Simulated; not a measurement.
## CaF2 with hydrogen replacing F, one structure, two calculations

Cell: a supercell of CaF2 (space group Pnma) built from a Materials Project structure (computed, not necessarily an observed phase), with the ions relaxed around the defect (PBE).

Space group Cm (No. 8); a = 18.3346, b = 7.1272, c = 11.8582 Å, β = 130.30°.

| site | Wyckoff | site symmetry | x | y | z |
| --- | --- | --- | --- | --- | --- |
| Ca1 | 2a | m | 0.8195 | 0.5000 | 0.5695 |
| Ca2 | 2a | m | 0.3200 | 0.5000 | 0.0702 |
| Ca3 | 2a | m | 0.3197 | 0.5000 | 0.5694 |
| Ca4 | 2a | m | 0.3199 | 0.0000 | 0.0698 |
| Ca5 | 4b | 1 | 0.4303 | 0.2493 | 0.4309 |
| Ca6 | 4b | 1 | 0.9303 | 0.2499 | 0.9308 |
| Ca9 | 2a | m | 0.6801 | 0.5000 | 0.6798 |
| Ca10 | 2a | m | 0.6807 | 0.0000 | 0.1802 |
| Ca11 | 2a | m | 0.6801 | 0.0000 | 0.6797 |
| Ca12 | 2a | m | 0.1803 | 0.0000 | 0.1799 |
| Ca13 | 4b | 1 | 0.5697 | 0.2498 | 0.3196 |
| Ca14 | 4b | 1 | 0.5697 | 0.7500 | 0.8200 |
| H | 2a | m | 0.4577 | 0.5000 | 0.3220 |
| F18 | 2a | m | 0.9571 | 0.5000 | 0.8219 |
| F19 | 2a | m | 0.4572 | 0.0000 | 0.3220 |
| F20 | 2a | m | 0.4573 | 0.5000 | 0.8220 |
| F21 | 4b | 1 | 0.7926 | 0.2500 | 0.6781 |
| F22 | 4b | 1 | 0.2932 | 0.2505 | 0.1785 |
| F25 | 2a | m | 0.5426 | 0.5000 | 0.6572 |
| F26 | 2a | m | 0.5426 | 0.0000 | 0.1569 |
| F27 | 2a | m | 0.0427 | 0.5000 | 0.6574 |
| F28 | 2a | m | 0.5428 | 0.5000 | 0.1570 |
| F29 | 4b | 1 | 0.7074 | 0.2497 | 0.3426 |
| F30 | 4b | 1 | 0.7069 | 0.7498 | 0.8421 |
| F33 | 4b | 1 | 0.5871 | 0.2508 | 0.5333 |
| F34 | 4b | 1 | 0.0878 | 0.2501 | 0.0344 |
| F37 | 2a | m | 0.6621 | 0.5000 | 0.4654 |
| F38 | 2a | m | 0.1624 | 0.5000 | 0.9658 |
| F39 | 2a | m | 0.6624 | 0.0000 | 0.4659 |
| F40 | 2a | m | 0.6624 | 0.5000 | 0.9659 |
| F41 | 4b | 1 | 0.4124 | 0.2508 | 0.1094 |
| F42 | 4b | 1 | 0.9122 | 0.2501 | 0.6091 |
| F45 | 2a | m | 0.8377 | 0.5000 | 0.8914 |
| F46 | 2a | m | 0.3383 | 0.5000 | 0.3913 |
| F47 | 2a | m | 0.8376 | 0.0000 | 0.8911 |
| F48 | 2a | m | 0.8374 | 0.5000 | 0.3910 |

One atom of each set is listed; the run and its k-mesh use a cell of 48 atoms with edges of 9.84, 9.84, 9.84 Å.

First run. The numbers come from a DFT calculation (PBE, plane waves and PAW, scalar-relativistic, 420 eV cutoff, Γ-centred 3×3×3 k-points, Fermi–Dirac smearing 0.01 eV).

| site | V_zz (10²¹ V/m²) | η |
| --- | --- | --- |
| Ca1 | -1.71 | 0.66 |
| Ca2 | 1.80 | 0.98 |
| Ca4 | -1.66 | 0.63 |
| Ca5 | -1.84 | 0.56 |
| Ca13 | -1.71 | 0.62 |
| H | -0.053 | 0.56 |
| F18 | -1.49 | 0.11 |
| F19 | -1.46 | 0.01 |
| F22 | -1.47 | 0.19 |
| F27 | -1.48 | 0.10 |
| F28 | -1.46 | 0.10 |
| F30 | -1.48 | 0.07 |
| F33 | 1.64 | 0.09 |
| F46 | 1.66 | 0.22 |

Second run. The same atoms and settings, except that the functional is r2SCAN and the cutoff is 500 eV.

Problem. What does the second run give?

Solution. 

```
site    V_zz     η  change of V_zz
 Ca1   -1.79  0.66           -0.08
 Ca2    1.87  0.99           +0.07
 Ca4   -1.73  0.63           -0.07
 Ca5   -1.91  0.57           -0.07
Ca13   -1.78  0.63           -0.07
   H  -0.056  0.47            0.00
 F18   -1.55  0.08           -0.06
 F19   -1.51  0.03           -0.05
 F22   -1.53  0.14           -0.06
 F27   -1.54  0.08           -0.06
 F28   -1.54  0.09           -0.08
 F30   -1.53  0.05           -0.05
 F33    1.57  0.13           -0.07
 F46    1.58  0.23           -0.08
```

The largest change of V_zz is on Ca1, from -1.71 to -1.79. In per cent, |V_zz| changes by +4 to +5 on Ca, -5 to +5 on F (all sites that start above 0.5). The table leaves out 22 of the 36 sites, with |V_zz| up to 1.84; their tensors move by 0.09 at most along any direction. The statements above cover all sites.

The defect repeats with the cell of 48 atoms, so it feels its images: sites between two images don't show the values beside a lone defect, and zeros or small values of η there can come from the images' arrangement. Ca and F carry a gradient in the pure host already, so the values there aren't the defect's effect alone. The relaxation keeps the site symmetry m of the start, so the impurity can move only within its mirror plane; a start off the site could end lower.

Cost: of two timed runs behind this (inputs of 48 atoms), the shorter needed 1.7 min of wall time and the longer 1.8 min, on 4 threads of Intel Xeon Platinum 8488C (Sapphire Rapids). Launch command: `dft run input.yaml --threads 4 --pin off --max-ram 8192MiB --backend cpu --events-out ev --progress --plain --runs-dir out`. The machines were shared with other jobs. The program was a development build.
